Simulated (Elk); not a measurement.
Runs of Elk 11.2.3 (patched build) on Na2S. It takes space group Fm-3m (No. 225, cubic). Conventional cell: a = 6.547 Å, b = 6.547 Å, c = 6.547 Å, α = 90.00°, β = 90.00°, γ = 90.00°. S (site symmetry m-3m) has 8 Na at 2.83 Å as nearest neighbours. Na (site symmetry -43m) is surrounded by 4 S at 2.83 Å. 

```csv
task,level,potentials or basis,band path,tasks,muffin-tin radii,gmaxvr,lmaxapw,rgkmax,gap on the mesh (eV)
band structure,LDA,APW+lo,G-X-W-K-G-L-U-W-L-K,"[0, 21]","S 2.2, Na 2.2 bohr",14,9,8,2.24
band structure,PBEsol,APW+lo,G-X-W-K-G-L-U-W-L-K,"[0, 21]","S 2.2, Na 2.2 bohr",14,9,8,2.36
band structure,TB-mBJ,APW+lo,G-X-W-K-G-L-U-W-L-K,"[0, 21]","S 2.2, Na 2.2 bohr",14,9,8,(a)
single point,PBEsol,APW+lo converged,-,"[0, 33, 43, 53]","Na 2.2, S 2.2 bohr",20,10,10,2.36
```

Alike in all rows: no spin polarisation; cell as given; k mesh 7 × 7 × 7; smearing fermi-dirac 0.05 eV.

Question: Estimate the missing entries.

Answer: (a) 4.77.

Caveats: this is a model potential without an energy functional, so only levels have meaning (some runs); an odd mesh through Γ misses points on the zone boundary, where band edges often lie (some runs).

Not every run made on this cell is shown here.

Wall times with 3 atoms in the input: LDA band structure, 5.3 s; PBEsol band structure, 6 s; TB-mBJ band structure, 14 s; PBEsol single point, 18 s. They ran on 8 threads of AMD EPYC 9R45 (Zen 5). Launch command: `OMP_NUM_THREADS=8 elk`. Each time covers all that its run computed. The hosts were shared with other jobs.
